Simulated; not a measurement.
**TaO₂: rattling a relaxed structure**

It was relaxed at this level from a Materials Project cell.

Theory: DFT PBE, scalar-relativistic, plane waves, PAW. Cutoff 420 eV; k points 8×8×14 on the computed 6-atom cell (Γ-centred); Gaussian smearing, width 0.10 eV; no spin polarisation.

The cell below (6 atoms, space group P4_2/mnm (No. 136)) is relaxed within its symmetry.

```
CELL_PARAMETERS angstrom
4.99340 0.00000 0.00000
0.00000 4.99340 0.00000
0.00000 0.00000 2.88080
ATOMIC_POSITIONS crystal
Ta 0.00000 0.00000 0.50000
Ta 0.50000 0.50000 0.00000
O 0.71347 0.28653 0.50000
O 0.28653 0.71347 0.50000
O 0.21347 0.21347 0.00000
O 0.78653 0.78653 0.00000
```

For the test a repeat of it with 12 atoms (edges 2.88, 4.99, 9.99 Å) was strained at random (σ = 1.5 % a component), the atoms were moved at random (σ = 0.05 Å), and all was relaxed again on a coarse 8×4×2 mesh (in the run’s order of axes) with 0.20 eV smearing, with no symmetry imposed.

Spin–orbit coupling, which can matter for Ta, is left out.

Question: Does it come back?

Answer: It returns, within 1 meV/atom of the unmoved cell on that mesh and with the same symmetry when read at 0.1 Å. So it is stable against the distortions that fit this cell and that this random move excites. Modes that don't fit the cell aren't tested.

Wall time of the runs, where recorded: PBE single point (12 atoms), 13 s; PBE cell relaxation (2 runs, 6 to 12 atoms), 78 s to 3.9 min each. They ran on one thread of Intel Xeon Platinum 8259CL (Skylake/Cascade Lake). The times give a sense of scale, and aren't a controlled comparison. The hosts were shared, so the times are rough. The program was a development build.
